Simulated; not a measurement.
# CuPd (R-3m): a series of runs

The runs below take CuPd through band structure, with r2SCAN.

All numbers are computed with an electronic-structure code; they aren't measurements. Logs are shortened: lines on timing, memory, paths and dates and some standing lists are left out, and cuts for length are marked.

## (1) The crystal as given

Symmetry: R-3m, No. 166, trigonal system. The conventional cell has a = 2.709 Å, b = 2.709 Å, c = 12.657 Å, α = 90.00°, β = 90.00°, γ = 120.00°. Around Pd (site symmetry -3m) lie 6 Cu at 2.63 Å and 6 Pd at 2.71 Å. Cu (site symmetry -3m) has 6 Pd at 2.63 Å and 6 Cu at 2.71 Å as nearest neighbours.

The cell comes from a database or a generator and needn't be the stable form of this composition.

## (2) Band structure, r2SCAN

input.yaml

```yaml
crystal:
  lattice:
    - [1.3545766024, 0.782065166, 4.2189548006]
    - [-1.3545766024, 0.782065166, 4.2189548006]
    - [0.0, -1.5641303321, 4.2189548006]
  atoms:
    - { symbol: Pd, position: [0.5, 0.5, 0.5] }
    - { symbol: Cu, position: [0.0, 0.0, 0.0] }
hamiltonian:
  xc: r2scan
  pseudopotentials: { kind: paw }
kpoints:
  mp_grid: { grid: [11, 11, 11] }
  band_path:
    path:
      - [[0.0, 0.0, 0.0], [0.5, 0.0, 0.0], [0.5, 0.1895745457, -0.1895745457]]
      - [[0.8104254543, 0.5, 0.1895745457], [0.5, 0.5, 0.5], [0.0, 0.0, 0.0], [0.3447872728, 0.0, -0.3447872728]]
      - [[0.6552127272, 0.3447872728, 0.0], [0.5, 0.5, 0.0], [0.6552127272, 0.6552127272, 0.1895745457], [0.5, 0.5, 0.5]]
      - [[0.5, 0.0, 0.0], [0.8104254543, 0.3447872728, 0.3447872728]]
    npoints: 14
scf:
  occupations: { method: fermi_dirac, width: 0.05 }
  n_extra_bands: 6
output:
  forces: true
  stress: true
  eigenvalues: true
  fatbands: true
```

Potentials or basis: built-in PAW.

Command:

```sh
dft run input.yaml --threads 2 --pin off --max-ram 5632MiB --backend cpu --events-out ev --progress --plain --runs-dir out
```

Output:

```text
Warning: RAYON_NUM_THREADS=2 ignored (pool sized by the plan → 2); use --threads N
basis.fft_grid_basis auto: the FFT boxes are laid along the combinations [[1, 0, -1], [0, 1, -1], [0, 0, 1]] of the cell's own vectors, 2.709, 2.709 and 4.500 Å long. The dense box has 20×20×36 points. Along the cell's own vectors, as sized, it would have 36×36×36, 3.24 times as many. Of the 12 symmetry operations that the crystal satisfies within crystal.symmetry.tolerance (time reversal apart; of a slab, those that keep its plane) the dense box along the cell's own vectors carries 12, and the one as laid loses 8 of those. basis.fft_grid_basis: typed keeps the cell's own vectors: state it where this run's energies or levels are differenced outside the engine with another run's, or held beside a run that keeps those vectors.
scf.n_extra_bands = 6 over 19 filled bands (N_el = 37.0): the run solves 25 bands
Engine: dft, x86_64-unknown-linux-gnu
Pseudopotentials: kind: paw
Pseudopotential: Pd, paw, valence charge 18, recommended cutoff 500 eV (meta_gga), Pd.paw
Pseudopotential: Cu, paw, valence charge 19, recommended cutoff 500 eV (meta_gga), Cu.paw
Functional definition: r2SCAN
  parameter k0 = 0.174
  parameter k1 = 0.065
  parameter a1 = 4.9479
  exchange = r2scan_x(k0 = k0, k1 = k1, a1 = a1)
  correlation = r2scan_c
Crystal: 2 atoms, lattice volume = 26.817 Å³
Basis set: ecut = 500 eV, 675 PW (Γ), FFT grids on a1−a3, a2−a3, a3, exchange–correlation on 80×80×144 points (64 copies of the dense FFT grid, shifted against one another)
Bands: 25, of which v1, the nominal top of the filled ones, is band 19 counted from 1 (18 counted from 0)
Symmetry: 12 space group operations
Space group: R-3m (ITA 166), of the structure as read, at distance tolerance 3.0e-5 Å
k-points: 146 of 1331
Non-local potential: Pd, projectors of the file, l = 0: 2, l = 1: 2, l = 2: 2, l = 3: 1
Non-local potential: Cu, projectors of the file, l = 0: 3, l = 1: 2, l = 2: 3, l = 3: 1
PAW form: soft (Blöchl's): semilocal exchange-correlation on the pseudo side does not see the compensation charge
PAW frozen core: Pd, regenerated for the run's functional (the file was generated under x = pbe(κ = 0.804, μ = 0.2195149727645171), c = pbe(β = 0.06672455060314922))
PAW frozen core: Cu, regenerated for the run's functional (the file was generated under x = pbe(κ = 0.804, μ = 0.2195149727645171), c = pbe(β = 0.06672455060314922))
PAW one-centre angular grid: Pd, 590 points (default); XC on 160 Gauss nodes
PAW one-centre angular grid: Cu, 590 points (default); XC on 160 Gauss nodes
Initial density: superposition of atomic densities (neutral atoms: chi_scale 0, normalization atom), corrected by the library's trained network
Initial wavefunctions: pseudopotential atomic-orbital guess
Functional: x = r2scan, c = r2scan; τ floored in thin density (d = 2e-4 eV/Å³)
SCF iter   1: F=—  HF=-13617.194114 eV  |F-HF|=—  |Δ(HF+E_count)|=         —  Δρ=3.91e-2  dr2=2.40e-1  dr2_τ=9.39e-3  ethr=1.77e-3  ⟨swp⟩=5.9  Hψ=15472  notcnv=0  defer=6
preconditioner: auto → Kerker (q_TF=auto, 2.879 Å⁻¹)  [metal: Δε(μ)=0.016 eV  Ē_g=13.807 eV  σ=0.050 eV  W_gap=0.08  n_scr=14 (ndim 8)  ℏωp=32.9 eV  f_vac=0.000  D(μ)=0.71/eV (n_scr^D=2)]
SCF iter   2: F=—  HF=-13617.193155 eV  |F-HF|=—  |Δ(HF+E_count)|=   9.59e-4  Δρ=2.23e-2  dr2=8.38e-2  dr2_τ=3.22e-3  ethr=6.49e-4  ⟨swp⟩=2.1  Hψ=6734  notcnv=0  defer=202
SCF iter   3: F=—  HF=-13617.172705 eV  |F-HF|=—  |Δ(HF+E_count)|=   2.05e-2  Δρ=1.22e-2  dr2=2.60e-2  dr2_τ=6.14e-4  ethr=2.26e-4  ⟨swp⟩=2.1  Hψ=5545  notcnv=0  defer=202
SCF iter   4: F=—  HF=-13617.169408 eV  |F-HF|=—  |Δ(HF+E_count)|=   3.30e-3  Δρ=4.25e-3  dr2=3.91e-3  dr2_τ=1.74e-4  ethr=7.04e-5  ⟨swp⟩=1.6  Hψ=5008  notcnv=0  defer=201
SCF iter   5: F=—  HF=-13617.168775 eV  |F-HF|=—  |Δ(HF+E_count)|=   6.33e-4  Δρ=1.84e-3  dr2=6.65e-4  dr2_τ=1.50e-5  ethr=1.06e-5  ⟨swp⟩=2.3  Hψ=4695  notcnv=0  defer=201
SCF iter   6: F=—  HF=-13617.169170 eV  |F-HF|=—  |Δ(HF+E_count)|=   3.95e-4  Δρ=6.11e-4  dr2=7.64e-5  dr2_τ=4.94e-6  ethr=1.80e-6  ⟨swp⟩=2.0  Hψ=5038  notcnv=0  defer=201
SCF iter   7: F=—  HF=-13617.169186 eV  |F-HF|=—  |Δ(HF+E_count)|=   1.57e-5  Δρ=2.86e-4  dr2=1.89e-5  dr2_τ=4.50e-7  ethr=2.06e-7  ⟨swp⟩=2.0  Hψ=3897  notcnv=0  defer=201
SCF iter   8: F=—  HF=-13617.169195 eV  |F-HF|=—  |Δ(HF+E_count)|=   9.14e-6  Δρ=5.87e-5  dr2=8.84e-7  dr2_τ=1.91e-8  ethr=5.10e-8  ⟨swp⟩=2.0  Hψ=4310  notcnv=0  defer=201
SCF iter   9: F=-13617.169196 eV  HF=-13617.169196 eV  |F-HF|=4.37e-10  |Δ(HF+E_count)|=   1.06e-6  Δρ=1.69e-5  dr2=7.83e-8  dr2_τ=1.36e-9  ethr=2.70e-10  ⟨swp⟩=7.1  Hψ=16283  notcnv=0
SCF 1 converged in 9 iterations: F = -13617.169196 eV  dr2 = 7.83e-8
NSCF: frozen V_eff on 130 k-points
SCF converged after 9 iterations
Free energy (F): -13617.169196 eV
Harris-Foulkes:  -13617.169196 eV  (|F-HF|=4.37e-10)
Internal energy: -13617.162914 eV  (E = F + TS)
E sigma→0 (E₀):  -13617.166055 eV
Entropy (-TS):   -0.006282 eV (-3.141 meV/atom)
Fermi energy:    17.904274 eV
--- Per-component energies (eV) ---
  E_band       = -534.983065
  E_kinetic    = 815.943573
  E_local      = -5928.150087  (includes V_loc(G=0)·N_el)
  E_nonlocal   = 616.674569
  E_hartree    = 2568.494712
  E_xc         = -243.796491
  E_vxc        = -356.652405  (∫ρ·V_xc dr)
  E_paw        = -5453.892247  (= ΣΔE_a)
  E_vpaw       = -845.779910  (= ΣTr[D̂ρ^β])
  E_aug_tail   = 0.000261  (compensation charges beyond the density's cutoff)
  E_vtau       = 25.988221  (kinetic-family band-sum trace: ∫τ·v_τ [+ j·A + Jᵃ·Aᵃ] dr)
  E_ewald      = -5991.684010
  E_core_change = -0.753195  (= ΣΔE_core)
  E_smearing   = -0.006282  (= −TS)
  E_closure    = -0.000000  (closes the sum)
  Σ components = -13617.169196   (vs F -13617.169196, Δ=0.00e0)
--- Forces (eV/Å), atoms counted from 1 ---
  atom   1  Pd     0.00000000     0.00000000     0.00000000
  atom   2  Cu     0.00000000     0.00000000     0.00000000
  max |Σ_I F_I| component: 3.58e-29 eV/Å
--- Stress (GPa, compression-positive) ---
       -0.664565       0.000000       0.000000
       -0.000000      -0.664565      -0.000000
        0.000000      -0.000000      -0.594714
  P = ⅓ Tr σ = -0.6413 GPa (-6.413 kbar)
--- Band table (eV; the first three rows and the last of 146) ---
  k-point 0: bands = ["-97.8166", "-68.6029", "-53.6710", "-53.6209", "-53.6209", "-33.4704", "-33.3101", "-33.3101", "9.7731", "12.7064", "14.8271", "14.8271", "15.2975", "15.2975", "15.5216", "16.3299", "16.3299", "17.4432", "17.4432", "18.7693", "24.7867", "35.8649", "38.3352", "38.3352", "38.3357"]
  k-point 1: bands = ["-97.8163", "-68.5991", "-53.6706", "-53.6242", "-53.6217", "-33.4662", "-33.3418", "-33.3178", "10.0432", "12.8985", "14.7113", "14.9801", "15.1883", "15.3591", "15.5709", "16.2537", "16.3649", "16.6648", "17.3796", "19.7839", "24.8991", "35.5265", "36.7276", "37.6970", "38.0865"]
  k-point 2: bands = ["-97.8155", "-68.5888", "-53.6695", "-53.6330", "-53.6240", "-33.4551", "-33.4265", "-33.3384", "10.8086", "13.3599", "14.4791", "14.8357", "15.3277", "15.5716", "15.6678", "15.8111", "16.1654", "16.5056", "17.2083", "21.2840", "25.3503", "32.2578", "36.1722", "36.4746", "37.3509"]
  k-point 145: bands = ["-97.8163", "-68.5992", "-53.6701", "-53.6242", "-53.6217", "-33.4687", "-33.3419", "-33.3179", "11.9781", "12.2873", "14.6760", "14.8409", "15.3054", "15.3904", "15.6312", "15.7104", "16.0836", "16.2576", "16.8385", "17.0816", "32.2836", "34.6133", "35.8620", "37.4154", "37.9157"]
```

Run time: 3.8 s. Hardware: 2 threads of AMD EPYC 9R45 (Zen 5), shared host; peak memory 0.55 GiB.

Results:

* Free energy: -13617.1692 eV
* Pressure: -0.6 GPa
* Band gap on the k mesh: none (metal or under the smearing width)

Levels at the corners of the path, in eV from the Fermi level:
| point | band 15 | band 16 | band 17 | band 18 | band 19 | band 20 | band 21 | band 22 |
| --- | --- | --- | --- | --- | --- | --- | --- | --- |
| Γ | -2.38 | -1.57 | -1.57 | -0.46 | -0.46 | 0.87 | 6.88 | 17.96 |
| L | -1.93 | -1.76 | -1.24 | 0.13 | 1.75 | 3.39 | 7.80 | 10.03 |
| B1 | -1.68 | -1.61 | -1.05 | -0.55 | 4.27 | 5.41 | 6.28 | 6.95 |
| B | -1.68 | -1.61 | -1.05 | -0.55 | 4.27 | 5.41 | 6.28 | 6.95 |
| Z | -2.26 | -2.26 | -1.72 | -1.72 | -1.12 | -1.12 | 14.13 | 16.74 |
| Γ | -2.38 | -1.57 | -1.57 | -0.46 | -0.46 | 0.87 | 6.88 | 17.96 |
| X | -1.73 | -1.52 | -1.09 | -0.62 | 4.35 | 5.23 | 6.33 | 7.90 |
| Q | -1.73 | -1.52 | -1.09 | -0.62 | 4.35 | 5.23 | 6.33 | 7.90 |
| F | -0.94 | -0.51 | -0.24 | 0.14 | 0.16 | 2.98 | 5.77 | 9.90 |
| P1 | -1.27 | -0.86 | -0.72 | 0.10 | 1.50 | 2.08 | 5.90 | 11.19 |
| Z | -2.26 | -2.26 | -1.72 | -1.72 | -1.12 | -1.12 | 14.13 | 16.74 |
| L | -1.93 | -1.76 | -1.24 | 0.13 | 1.75 | 3.39 | 7.80 | 10.03 |
| P | -1.27 | -0.86 | -0.72 | 0.10 | 1.50 | 2.08 | 5.90 | 11.19 |

Caveat: the PAW data sets come from PBE, with cores solved anew for the run's functional, which leaves a small shift of forces and pressure.

(Part 1 of 2 ends here.)
